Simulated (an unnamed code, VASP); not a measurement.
**Cross-check of LiF (V_K centre (self-trapped hole) in LiF) between VASP and the unnamed code**

One calculation is typed for both programs; each brings its own data sets. How far apart do they land? Of the first pair: The structure shown is the start of the unnamed-code relaxation below; VASP solves that cell, so the two are compared at the walk's first step.

Method: plane waves, with VASP 6.6.1 beside it; PBE0 form with 10 % exact exchange, in the unnamed code.

In doubt: the hybrid run may have settled on a false gap or state (step 2), so the values of those runs are not to be relied on.

### 1. The starting structure

The cell holds 32 atoms: 16 Li and 16 F. Cell: a = 7.044 Å, b = 7.044 Å, c = 7.044 Å, α = 109.5°, β = 109.5°, γ = 109.5°. It derives from LiF (LiF (Fm-3m)). Nearest the centre at fractional (0.250, 0.375, 0.375): F18 at 0.98 Å, F27 at 1.00 Å, Li6 at 1.42 Å, Li7 at 1.45 Å, F22 at 2.48 Å, F24 at 2.48 Å, F21 at 2.49 Å, F23 at 2.49 Å. The cell carries charge +1.

### 2. The unnamed code: relaxation, PBE0 form with 10 % exact exchange

The unnamed code runs on its default PAW (the set named soft_2) files.

The two programs are compared at the cell with which this relaxation starts, whose forces are those of its first step.

File input.yaml:

```yaml
relax:
  f_tol: 0.01
  max_steps: 80
  random_displacement: { amplitude: 0.02, seed: 740 }
crystal:
  lattice:
    - [-4.06712876, 4.06712876, 4.06712876]
    - [4.06712876, -4.06712876, 4.06712876]
    - [4.06712876, 4.06712876, -4.06712876]
  atoms:
    - { symbol: Li, position: [0.0, 0.0, 0.0] }
    - { symbol: Li, position: [0.0, 0.25, 0.75] }
    - { symbol: Li, position: [0.0, 0.5, 0.5] }
    - { symbol: Li, position: [0.0, 0.75, 0.25] }
    - { symbol: Li, position: [0.25, 0.0, 0.75] }
    - { symbol: Li, position: [0.25, 0.25, 0.5] }
    - { symbol: Li, position: [0.25, 0.5, 0.25] }
    - { symbol: Li, position: [0.25, 0.75, 0.0] }
    - { symbol: Li, position: [0.5, 0.0, 0.5] }
    - { symbol: Li, position: [0.5, 0.25, 0.25] }
    - { symbol: Li, position: [0.5, 0.5, 0.0] }
    - { symbol: Li, position: [0.5, 0.75, 0.75] }
    - { symbol: Li, position: [0.75, 0.0, 0.25] }
    - { symbol: Li, position: [0.75, 0.25, 0.0] }
    - { symbol: Li, position: [0.75, 0.5, 0.75] }
    - { symbol: Li, position: [0.75, 0.75, 0.5] }
    - { symbol: F, position: [0.0, 0.0, 0.5] }
    - { symbol: F, position: [0.078089487, 0.289044744, 0.289044744] }
    - { symbol: F, position: [0.0, 0.5, 0.0] }
    - { symbol: F, position: [0.0, 0.75, 0.75] }
    - { symbol: F, position: [0.25, 0.0, 0.25] }
    - { symbol: F, position: [0.25, 0.25, 0.0] }
    - { symbol: F, position: [0.25, 0.5, 0.75] }
    - { symbol: F, position: [0.25, 0.75, 0.5] }
    - { symbol: F, position: [0.5, 0.0, 0.0] }
    - { symbol: F, position: [0.5, 0.25, 0.75] }
    - { symbol: F, position: [0.421910513, 0.460955256, 0.460955256] }
    - { symbol: F, position: [0.5, 0.75, 0.25] }
    - { symbol: F, position: [0.75, 0.0, 0.75] }
    - { symbol: F, position: [0.75, 0.25, 0.5] }
    - { symbol: F, position: [0.75, 0.5, 0.25] }
    - { symbol: F, position: [0.75, 0.75, 0.0] }
total_charge: 1
basis:
  ecutwfc: 420
  xc_grid: 2
hamiltonian:
  xc: { preset: pbe0, exx: 0.1 }
kpoints:
  mp_grid: { grid: [1, 1, 1] }
magnetization:
  spin_polarized: true
  initial_magnetization: 1
  spin_locking: { lock_magnetization: hard }
scf:
  occupations: { method: fermi_dirac, width: 0.01 }
  max_iter: 120
output:
  forces: true
checkpoint:
  write: "../relax.run"
  compress: false
  write_wavefunctions: true
  write_every: 100000
```

Command:

```console
dft run input.yaml --threads 4 --pin off --max-ram 14131MiB --backend cpu --events-out ev --progress --plain --runs-dir out
```

Numbers of over 12 decimals in the logs are rounded to 6 here.

Output:

```text
Engine: dft, aarch64-unknown-linux-gnu
Pseudopotentials: kind: paw
Pseudopotential: Li, paw, valence charge 3, recommended cutoff 420 eV (normal), Li.paw
Pseudopotential: F, paw, valence charge 7, recommended cutoff 420 eV (normal), F.paw
Functional definition: unnamed
  parameter a_1 = 0.1
  exchange = (1 - a_1)*pbe_x + a_1*exact_x
  correlation = pbe_c
Crystal: 32 atoms, lattice volume = 269.106 Å³
Basis set: ecut = 420 eV, 5281 PW (Γ), exchange–correlation on 96×96×96 points (8 copies of the dense FFT grid, shifted against one another)
Bands: 112, of which v1, the nominal top of the filled ones, is band 80 counted from 1 (79 counted from 0)
Symmetry: 1 space group operations
k-points: 1
Non-local potential: Li, projectors of the file, l = 0: 3, l = 1: 2, l = 2: 1
Non-local potential: F, projectors of the file, l = 0: 2, l = 1: 2, l = 2: 1
PAW form: soft (Blöchl's): semilocal exchange-correlation on the pseudo side does not see the compensation charge
PAW frozen core: F, regenerated for the run's functional, and the local potential with it (the file was generated under x = pbe(κ = 0.804, μ = 0.219515), c = pbe(β = 0.066725))
PAW one-centre angular grid: Li, 110 points (default); XC on 64 Gauss nodes
PAW one-centre angular grid: F, 110 points (default); XC on 64 Gauss nodes
Initial density: superposition of atomic densities (chi_scale 0.1, normalization cell, long waves kept (reshape's long-wave potential 0.12 eV rms))
Starting moments: Σ|m| = 1 μB on 32 of 32 sites
Initial wavefunctions: pseudopotential atomic-orbital guess
Functional: x = pbe(κ = 0.804, μ = 0.219515), c = pbe(β = 0.066725), warm-up for x = 0.9 pbe(κ = 0.804, μ = 0.219515) + 0.1 exact, c = pbe(β = 0.066725)
iter 1 solved again at ethr=4.84e-3 eV; its pass at ethr=1.00e-1 eV (dr2=7.70e0 eV) is discarded
SCF iter   1: F=—  HF=-16258.213338 eV  |F-HF|=—  |Δ(HF+E_count)|=         —  Δρ=4.86e-2 (↑2.67e-2 ↓4.86e-2)  dr2=7.78e0  dr2_m=1.00e0  M=1.000 μB ∫|m|=1.039 μB  β_m=0.30  ethr=4.84e-3  ⟨swp⟩=3.0  Hψ=1158  notcnv=0
preconditioner: auto → none  [insulator: Δε(μ)=0.875 eV  Ē_g=18.973 eV  σ=0.010 eV  W_gap=1.00  n_scr=78 (ndim 8)  ℏωp=25.5 eV  f_vac=0.000  D(μ)=0.00/eV (n_scr^D=0)]
SCF iter   2: F=—  HF=-16258.415173 eV  |F-HF|=—  |Δ(HF+E_count)|=   2.02e-1  Δρ=3.86e-2 (↑2.23e-2 ↓3.86e-2)  dr2=6.39e0  dr2_m=3.63e-1  M=1.000 μB ∫|m|=1.049 μB  β_m=0.30  ethr=4.84e-3  ⟨swp⟩=5.0  Hψ=516  notcnv=0  defer=2
SCF iter   3: F=—  HF=-16258.351678 eV  |F-HF|=—  |Δ(HF+E_count)|=   6.35e-2  Δρ=3.60e-2 (↑1.47e-2 ↓3.60e-2)  dr2=3.96e0  dr2_m=6.32e-1  M=1.000 μB ∫|m|=1.061 μB  β_m=0.17  ethr=4.02e-3  ⟨swp⟩=4.0  Hψ=484  notcnv=0  defer=2
SCF iter   4: F=—  HF=-16257.978156 eV  |F-HF|=—  |Δ(HF+E_count)|=   3.74e-1  Δρ=1.96e-2 (↑7.80e-3 ↓1.96e-2)  dr2=9.96e-1  dr2_m=2.27e-1  M=1.000 μB ∫|m|=1.054 μB  β_m=0.40  ethr=2.49e-3  ⟨swp⟩=5.0  Hψ=462  notcnv=0  defer=1
SCF iter   5: F=—  HF=-16258.282786 eV  |F-HF|=—  |Δ(HF+E_count)|=   3.05e-1  Δρ=3.33e-2 (↑3.75e-3 ↓3.33e-2)  dr2=3.22e0  dr2_m=5.95e-1  M=1.000 μB ∫|m|=1.121 μB  β_m=0.30  ethr=6.26e-4  ⟨swp⟩=6.5  Hψ=579  notcnv=0  defer=6  recentre
SCF iter   6: F=—  HF=-16258.026095 eV  |F-HF|=—  |Δ(HF+E_count)|=   2.57e-1  Δρ=1.15e-2 (↑2.94e-3 ↓1.15e-2)  dr2=3.63e-1  dr2_m=6.62e-2  M=1.000 μB ∫|m|=1.064 μB  β_m=0.28  ethr=6.26e-4  ⟨swp⟩=6.5  Hψ=498  notcnv=0  defer=1
SCF iter   7: F=—  HF=-16258.032347 eV  |F-HF|=—  |Δ(HF+E_count)|=   6.25e-3  Δρ=1.06e-2 (↑1.32e-3 ↓1.06e-2)  dr2=2.42e-1  dr2_m=7.29e-2  M=1.000 μB ∫|m|=1.069 μB  β_m=0.31  ethr=2.29e-4  ⟨swp⟩=3.0  Hψ=451  notcnv=0  defer=1
SCF iter   8: F=—  HF=-16258.032445 eV  |F-HF|=—  |Δ(HF+E_count)|=   9.83e-5  Δρ=6.76e-3 (↑7.20e-4 ↓6.76e-3)  dr2=8.82e-2  dr2_m=2.89e-2  M=1.000 μB ∫|m|=1.070 μB  β_m=0.32  ethr=1.52e-4  ⟨swp⟩=2.0  Hψ=448  notcnv=0
SCF iter   9: F=—  HF=-16258.030676 eV  |F-HF|=—  |Δ(HF+E_count)|=   1.77e-3  Δρ=6.22e-3 (↑2.84e-4 ↓6.22e-3)  dr2=8.71e-2  dr2_m=2.41e-2  M=1.000 μB ∫|m|=1.071 μB  β_m=0.39  ethr=5.55e-5  ⟨swp⟩=3.5  Hψ=459  notcnv=0  defer=2
SCF iter  10: F=—  HF=-16258.031513 eV  |F-HF|=—  |Δ(HF+E_count)|=   8.37e-4  Δρ=1.11e-2 (↑2.05e-4 ↓1.11e-2)  dr2=3.38e-1  dr2_m=7.52e-2  M=1.000 μB ∫|m|=1.069 μB  β_m=0.31  ethr=5.48e-5  ⟨swp⟩=3.0  Hψ=454  notcnv=0  recentre
SCF iter  11: F=—  HF=-16258.026923 eV  |F-HF|=—  |Δ(HF+E_count)|=   4.59e-3  Δρ=3.49e-3 (↑1.63e-4 ↓3.49e-3)  dr2=2.20e-2  dr2_m=7.80e-3  M=1.000 μB ∫|m|=1.068 μB  β_m=0.46  ethr=5.48e-5  ⟨swp⟩=2.0  Hψ=448  notcnv=0
SCF iter  12: F=—  HF=-16258.026419 eV  |F-HF|=—  |Δ(HF+E_count)|=   5.05e-4  Δρ=4.27e-3 (↑2.83e-4 ↓4.27e-3)  dr2=4.90e-2  dr2_m=1.12e-2  M=1.000 μB ∫|m|=1.068 μB  β_m=0.35  ethr=1.38e-5  ⟨swp⟩=6.0  Hψ=514  notcnv=0  defer=4
[...]
Free energy (F): -16259.208516 eV
Frozen-core exchange: fock
Harris-Foulkes:  -16259.208516 eV  (|F-HF|=3.64e-12)
Internal energy: -16259.208516 eV  (E = F + TS)
E sigma→0 (E₀):  -16259.208516 eV
Fermi energy:    0.123312 (↑ 4.893613, ↓ 0.123292) eV
--- Per-component energies (eV) ---
  E_band       = -2113.534123
  E_kinetic    = 3678.054618
  E_local      = -10376.936977  (includes V_loc(G=0)·N_el)
  E_nonlocal   = 636.293231
  E_hartree    = 3636.370138
  E_xc         = -1324.831011
  E_vxc        = -1698.930098  (∫ρ·V_xc dr)
  E_exx        = -269.771286  (= α·E_x^exact, valence–valence)
  E_paw        = -3409.927672  (= ΣΔE_a)
  E_vpaw       = -1085.248265  (= ΣTr[D̂ρ^β])
  E_aug_tail   = 0.035661  (compensation charges beyond the density's cutoff)
  E_ewald      = -8828.310836
  E_core_change = -0.184384  (= ΣΔE_core)
  E_smearing   = -0.000000  (= −TS)
  E_closure    = 0.000000  (closes the sum)
  E_deformation_potential = 15.115856  (in the stress; not in F)
  Σ components = -16259.208516   (vs F -16259.208516, Δ=0.00e0)
--- Forces (eV/Å), atoms counted from 1 ---
  atom   1  Li     0.00414975     0.00351799    -0.00088901
  atom   2  Li     0.00013976     0.00294107    -0.00060905
  atom   3  Li    -0.00420423     0.00281379     0.00032264
  atom   4  Li    -0.00034886     0.00328062    -0.00034051
  atom   5  Li    -0.00117795     0.00217413     0.00423417
  atom   6  Li    -0.00047309    -0.00097982     0.00009417
  atom   7  Li     0.00129150     0.00491124    -0.00124318
  atom   8  Li     0.00028586     0.00009697    -0.00234728
  atom   9  Li     0.00248986    -0.00373927    -0.00058195
  atom  10  Li     0.00233533    -0.00309167     0.00011526
  atom  11  Li    -0.00238247    -0.00324188     0.00056810
  atom  12  Li    -0.00214393    -0.00330530     0.00066261
  atom  13  Li    -0.00093127    -0.00287499     0.00193670
  atom  14  Li    -0.00010053     0.00112111     0.00243620
  atom  15  Li     0.00102665    -0.00411273    -0.00317797
  atom  16  Li     0.00027901     0.00084798     0.00060697
  atom  17  F      0.00055336    -0.00475840     0.00133922
  atom  18  F     -0.00008384    -0.00341591     0.00056584
  atom  19  F     -0.00042143    -0.00176136     0.00090178
  atom  20  F      0.00019649    -0.00391710     0.00175508
  atom  21  F     -0.00173517     0.00210435     0.00347468
  atom  22  F     -0.00133481    -0.00348590    -0.00195922
  atom  23  F      0.00178924     0.00153962     0.00292810
  atom  24  F      0.00135256    -0.00327646    -0.00213436
  atom  25  F      0.00020244     0.00353345    -0.00296725
  atom  26  F      0.00023446     0.00206409    -0.00104039
  atom  27  F     -0.00033859     0.00237109    -0.00145810
  atom  28  F     -0.00036459     0.00389694    -0.00208263
  atom  29  F     -0.00018198    -0.00083514    -0.00201621
  atom  30  F      0.00080219     0.00368827     0.00189673
  atom  31  F     -0.00001039    -0.00128610    -0.00251524
  atom  32  F     -0.00089656     0.00318044     0.00153213
  max |Σ_I F_I| component: 8.05e-6 eV/Å
--- Band table (eV) ---
  k-point 0 ↑: bands = [... 76 lower, -0.4765, -0.4050, -0.2398, -0.2378, 10.0190, 13.0823, 13.0826, 13.0891, ... 17 higher]
  k-point 0 ↓: bands = [... 76 lower, -0.2916, -0.1833, -0.1830, 0.4228, 10.0354, 13.1008, 13.1018, 13.1149, ... 17 higher]
  guard bands above this table: 11 of the run's 112 bands. The solve was not asked for them (output.publish_guard_bands: true or output.eigenvalues: true publishes all)
--- Relaxed structure (6 steps of the walk, 6 accepted, 0 SCFs on fresh bases) ---
  F+E_penalty+E_count = -16259.20851638 eV   max|allowed force component| = 4.911e-3 eV/Å
  atoms:
    - { symbol: Li, position: [1.365283396503349e-5, 8.827987774274592e-5, -0.00043388] }
    - { symbol: Li, position: [6.462288645786574e-5, 0.250218, 0.749713] }
    - { symbol: Li, position: [4.002643705064689e-5, 0.500340, 0.499855] }
    - { symbol: Li, position: [5.9095560893007715e-5, 0.750260, 0.249744] }
    - { symbol: Li, position: [0.249886, 2.973234668554592e-5, 0.749804] }
    - { symbol: Li, position: [0.250423, 0.250312, 0.500024] }
    - { symbol: Li, position: [0.249964, 0.500194, 0.249607] }
    - { symbol: Li, position: [0.250483, 0.750409, -2.4987167247275677e-5] }
    - { symbol: Li, position: [0.500673, 0.000224982, 0.500168] }
    - { symbol: Li, position: [0.500623, 0.250236, 0.250159] }
    - { symbol: Li, position: [0.500647, 0.500402, 0.00032092] }
    - { symbol: Li, position: [0.500615, 0.750349, 0.750282] }
    - { symbol: Li, position: [0.750578, 0.000306865, 0.250235] }
    - { symbol: Li, position: [0.750135, 0.250113, -6.644017229998078e-5] }
    - { symbol: Li, position: [0.750844, 0.500436, 0.750237] }
    - { symbol: Li, position: [0.750213, 0.750169, 0.499919] }
    - { symbol: F, position: [0.000418532, 0.000182361, 0.500144] }
    - { symbol: F, position: [0.000389114, 0.250231, 0.250079] }
    - { symbol: F, position: [0.000345085, 0.500219, 2.4237566167456537e-5] }
    - { symbol: F, position: [0.000421486, 0.750188, 0.750119] }
    - { symbol: F, position: [0.250102, 0.000155217, 0.249912] }
    - { symbol: F, position: [0.250569, 0.250405, 0.000159641] }
    - { symbol: F, position: [0.250127, 0.500098, 0.749863] }
    - { symbol: F, position: [0.250570, 0.750318, 0.500060] }
    - { symbol: F, position: [0.500287, 0.000364651, -0.000176137] }
    - { symbol: F, position: [0.500323, 0.250313, 0.749900] }
    - { symbol: F, position: [0.500359, 0.500334, 0.499918] }
    - { symbol: F, position: [0.500277, 0.750356, 0.249825] }
    - { symbol: F, position: [0.750522, 0.00035174, 0.750012] }
    - { symbol: F, position: [0.750099, 0.250117, 0.499780] }
    - { symbol: F, position: [0.750522, 0.500418, 0.250071] }
    - { symbol: F, position: [0.750111, 0.750222, -0.000112035] }
```

It took 10 min on 4 threads of Arm Neoverse V1, shared host; peak memory 0.7 GiB.

The column dr2 measures how far the density is from self-consistency, as an energy; F and HF (Harris–Foulkes) agree once it is small.

### 3. VASP: single point, PBE0 form with 10 % exact exchange, start cell, pair 1

The same cell, functional, mesh and smearing now go to VASP, with its own data sets.

Lines of VASP's logs that name or quote its potential files are left out.

The run reads the wave functions of an earlier VASP run, which isn't shown here.

File INCAR:

```
SYSTEM = LiF
PREC = Accurate
ENCUT = 650
EDIFF = 1E-06
NELM = 100
ISMEAR = -1
SIGMA = 0.01
LREAL = Auto
ALGO = Normal
LHFCALC = .TRUE.
AEXX = 0.1
GGA = PE
LASPH = .TRUE.
NELECT = 159
NBANDS = 101
ISPIN = 2
MAGMOM = -0 -0 -0 -0 -0 -0 -0 -0 -0 -0 -0 -0 -0 -0 -0 -0 0.06 0.06 0.06 0.06 0.06 0.06 0.06 0.06 0.06 0.06 0.06 0.06 0.06 0.06 0.06 0.06
PRECFOCK = Fast
LORBIT = 11
LWAVE = .FALSE.
LCHARG = .FALSE.
ISIF = 2
NUPDOWN = 1
```

File POSCAR:

```
LiF
1.0
   -4.0671287630      4.0671287630      4.0671287630
    4.0671287630     -4.0671287630      4.0671287630
    4.0671287630      4.0671287630     -4.0671287630
Li F
16 16
Direct
    0.9992012793      0.0011024977      0.9977284958
    0.0003643848      0.2530780460      0.7518672701
    0.9989646258      0.5016959430      0.5019494388
    0.9970609487      0.7492139240      0.2473845945
    0.2477327517      0.9968212219      0.7491413913
    0.2507778975      0.2531631183      0.5004100235
    0.2479460471      0.4993328509      0.2468273218
    0.2480928337      0.7467272804      0.9973488668
    0.5012314876      0.0027133392      0.4995434417
    0.5022313330      0.2490344071      0.2494778403
    0.5017263084      0.4984470908      0.0009987390
    0.4978638784      0.7510772779      0.7506099949
    0.7523963903      0.9995686146      0.2520231248
    0.7522132144      0.2499747510      0.9988172246
    0.7468889423      0.4988628633      0.7473788457
    0.7481222448      0.7499230238      0.4971013011
    0.0006103815      0.0032227895      0.5007817846
    0.0791981318      0.2870474647      0.2875426543
    0.0024865207      0.5005693497      0.0028988509
    0.0033138857      0.7524834296      0.7515692711
    0.2518613400      0.0015344978      0.2534614860
    0.2483272743      0.2510965498      0.0015032718
    0.2487822636      0.4968312089      0.7496544068
    0.2501463709      0.7478527672      0.4974189700
    0.5014300306      0.0031602147      0.0003544269
    0.5019104678      0.2486528111      0.7511442784
    0.4244065287      0.4620679869      0.4641306214
    0.5008051426      0.7488405648      0.2475453959
    0.7530097222      0.0028184502      0.7526414034
    0.7533947604      0.2519430930      0.5012102195
    0.7478897712      0.4992000791      0.2512735789
    0.7503150694      0.7503037592      0.9973821827
```

File KPOINTS:

```
Automatic mesh
0
Gamma
1 1 1
0 0 0
```

PAW data sets: Li_sv and F (PBE family, release 64).

Command:

```console
export OMP_NUM_THREADS=3
mpirun -np 1 vasp_gam
```

Output:

```text
[banner, memory and clock lines left out]
running    1 mpi-ranks, on    1 nodes
[...]
Offloading initialized ...    1 GPUs detected
[...]
LDA part: xc-table for (Slater+PW92), standard interpolation
 found WAVECAR, reading the header
 POSCAR, INCAR and KPOINTS ok, starting setup
[...]
reading WAVECAR
 the WAVECAR file was read successfully
 initial charge from wavefunction
 entering main loop
       N       E                     dE             d eps       ncg     rms          rms(c)
DAV:   1    -0.165249228794E+03   -0.16525E+03   -0.70848E-01   456   0.329E+00    0.631E+00
DAV:   2    -0.166085568029E+03   -0.83634E+00   -0.12665E+00   464   0.628E+00    0.858E+00
DAV:   3    -0.166101745583E+03   -0.16178E-01   -0.22982E+00   488   0.962E+00    0.267E+00
DAV:   4    -0.166145959083E+03   -0.44214E-01   -0.10887E+00   472   0.354E+00    0.207E+00
[...]
DAV:  37    -0.166183308174E+03   -0.11055E-05   -0.62707E-06   233   0.215E-03    0.426E-03
DAV:  38    -0.166183309199E+03   -0.10249E-05   -0.58153E-06   217   0.207E-03    0.410E-03
DAV:  39    -0.166183310149E+03   -0.94963E-06   -0.53902E-06   217   0.201E-03
   1 F= -.16618331E+03 E0= -.16618331E+03  d E =-.197644E-14  mag=     1.0000
```

Parts of OUTCAR (step 3):

```text
  Total       -8.7349897     -5.6282499     -5.5748059     -0.0127177     -2.2821839      0.0232977
  in kB      -52.0054932    -33.5089022    -33.1907125     -0.0757173    -13.5874343      0.1387075
  external PRESSURE =     -39.5683693 kB  Pullay stress =       0.0000000 kB

 POSITION                                       TOTAL-FORCE (eV/Angst)
 -----------------------------------------------------------------------------------
     -0.00151      8.11729      0.01047        -0.410208      0.270712      0.210128
      4.08576      2.03012     -2.02716        -0.069053      0.140670      0.119003
      0.01904      4.06395      4.06189         0.332796      0.219176      0.236318
     -0.00188      2.01417      6.09618         0.008977      0.180007      0.174034
      6.09349      0.00022      2.01491         0.026089     -0.082641      0.151387
      2.04493      2.02553      0.01436        -0.010878      1.454299     -1.494797
      2.02630     -0.01854      2.03540         0.021451     -1.104883      1.281892
      6.08436      2.02834     -0.01028         0.065462      0.101010     -0.027934
      0.00417      4.05925      0.01790        -0.008923     -0.104564     -0.184448
     -0.01513      2.04444      2.04084        -0.377628     -0.251438     -0.250615
     -0.00928      0.01740      4.06377        -0.004434     -0.169558     -0.139178
      4.08268      2.02298      2.02678         0.368938     -0.194836     -0.183657
      2.03029      0.01973      6.10046         0.004087      0.072165     -0.615746
      2.01965      6.10499      0.01371         0.026735     -0.651027      0.068319
[...]
-----------------------------------------------------------------------------------
    total drift:                               -0.007996     -0.005925     -0.006943

  FREE ENERGIE OF THE ION-ELECTRON SYSTEM (eV)
  ---------------------------------------------------
  free  energy   TOTEN  =      -166.1833101489 eV

  energy  without entropy=     -166.1833101489  energy(sigma->0) =     -166.18331015

 magnetization (x)
# of ion       s       p       d       tot
------------------------------------------
    1       -0.000  -0.000   0.000  -0.000
    2       -0.000  -0.000   0.000  -0.000
    3       -0.000  -0.000   0.000  -0.000
    4       -0.000  -0.000   0.000  -0.000
    5       -0.000  -0.000   0.000  -0.000
    6       -0.001  -0.001   0.000  -0.002
    7       -0.001  -0.001   0.000  -0.002
    8       -0.000  -0.000   0.000  -0.000
    9       -0.000  -0.000   0.000  -0.000
   10       -0.000  -0.000   0.000  -0.000
   11       -0.000  -0.000   0.000  -0.000
   12       -0.000  -0.000   0.000  -0.000
   13       -0.000  -0.000   0.000  -0.000
[...]
--------------------------------------------------
tot          0.007   0.925   0.000   0.932

[... 3 further parts left out ...]
[key lines of the parts left out:]
E-fermi :  -1.5400
```

The k-mesh is coarse for unscreened exact exchange, which converges slowly with it.

(Continued in part 2 of 2.)

[Lines on the potential files, build, host, timing and source positions are cut from VASP's logs without a mark.]

[Logs are printed without paths, hosts, clocks, repeated set-up lines and the standing remarks that a program may print on its own settings, such as how far it seeks lower states.]

[Hosts, paths, dates, database ids (printed as entryN), source tags and the programs' standing remarks are cut or masked in the printed files.]

[VASP runs that did not converge can be left out without a line of their own.]
